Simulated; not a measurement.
A plane-wave DFT run (scalar-relativistic PAW potentials unless the input names others): input and command.

```yaml
crystal:
  lattice:
    - [5.8248247866, 0.0, 0.0]
    - [0.0, 6.272974656, 0.0]
    - [0.0, 0.0, 2.8182122653]
  atoms:
    - { symbol: Ge, position: [0.1638042668, 0.6292140623, 0.0] }
    - { symbol: Ge, position: [0.8361957332, 0.3707859377, 0.0] }
    - { symbol: Ge, position: [0.3361957332, 0.1292140623, 0.5] }
    - { symbol: Ge, position: [0.6638042668, 0.8707859377, 0.5] }
    - { symbol: Pt, position: [0.0, 0.0, 0.0] }
    - { symbol: Pt, position: [0.5, 0.5, 0.5] }
basis:
  ecutwfc: 420
kpoints:
  mp_grid: { grid: [6, 6, 12] }
hamiltonian:
  xc: pbe
scf:
  occupations: { method: gaussian, width: 0.1 }
  max_iter: 2
output:
  forces: true
  eigenvalues: true
  stress: true
relax:
  adjacent_minimum: "off"
  f_tol: 0.008
  max_steps: 40
```

```bash
dft run input.yaml --threads 1 --pin off --max-ram 2560MiB --backend cpu --events-out ev --progress --plain --runs-dir out
```

Abridged log:
```
Warning: output.stress: scf.convergence.dr2_threshold = 6.4e-8 eV (the default of a walk held to its f_tol) is looser than the 6e-10 eV advised for a printed stress (1e-10 eV for each atom of the cell: 6). ...
The last accepted step is kept in <dir> (removed where the run ends without a failure and the disk answers)
Pseudopotentials: kind: paw
Pseudopotential: Ge, paw, valence charge 14, recommended cutoff 420 eV (normal)
Pseudopotential: Pt, paw, valence charge 18, recommended cutoff 420 eV (normal)
Functional definition: PBE
Crystal: 6 atoms, lattice volume = 102.975 Å³
Basis set: ecut = 420 eV, 2007 PW (Γ), exchange–correlation on 80×90×40 points (8 copies of the dense FFT grid, shifted against one another)
Bands: 56, of which v1, the nominal top of the filled ones, is band 46 counted from 1 (45 counted from 0)
Symmetry: 8 space group operations
Space group: Pnnm (ITA 58), of the structure as read, at distance tolerance 4.7e-5 Å
k-points: 112 of 432
Initial density: superposition of atomic densities (neutral atoms: chi_scale 0, normalization atom), corrected by the library's trained network
Initial wavefunctions: pseudopotential atomic-orbital guess
Functional: x = pbe(κ = 0.804, μ = 0.21951497), c = pbe(β = 0.06672455)
SCF iter   1: F=—  HF=-42227.828685 eV  |F-HF|=—  |Δ(HF+E_count)|=         —  Δρ=3.09e-3  dr2=6.67e-3  ethr=1.77e-3  ⟨swp⟩=4.8  Hψ=52188  notcnv=0
SCF iter   2: F=—  HF=-42227.828724 eV  |F-HF|=—  |Δ(HF+E_count)|=   3.96e-5  Δρ=1.72e-3  dr2=2.10e-3  ethr=7.25e-6  ⟨swp⟩=3.4  Hψ=28172  notcnv=0
```

**Question.** What is wrong with this input?

**Answer.** The fault is too few SCF iterations (scf.max_iter: not typed → 2, the first being the value of the sound run). Setting it back cures it. The log, from which this was withheld above, says: «Error: did not converge after 2 iterations: dr2 = 2.10e-3 (threshold 1.60e-6), under the density mixer `msr1`, which `scf.mixing.algorithm: auto` chose by the deck's other keys (type `scf.mixing.algorithm: msr1` to keep it); raise `scf.max_iter`, which need not help a stalled SCF, or adjust the mixing (`scf.mixing`) or, under a smearing, its width (`scf.occupations.width` …» The run stopped without converging. A reference run from the same start on usual settings converged, and the end of its own relaxation has pressure 6.89 GPa, largest force 0.000 eV/Å, no gap on the mesh (its cell was held, or driven to that pressure on purpose).

Time: 15 s on 1 thread of AMD EPYC 7R43 64-Core Processor (Zen 3) (shared host), peak memory 0.7 GiB.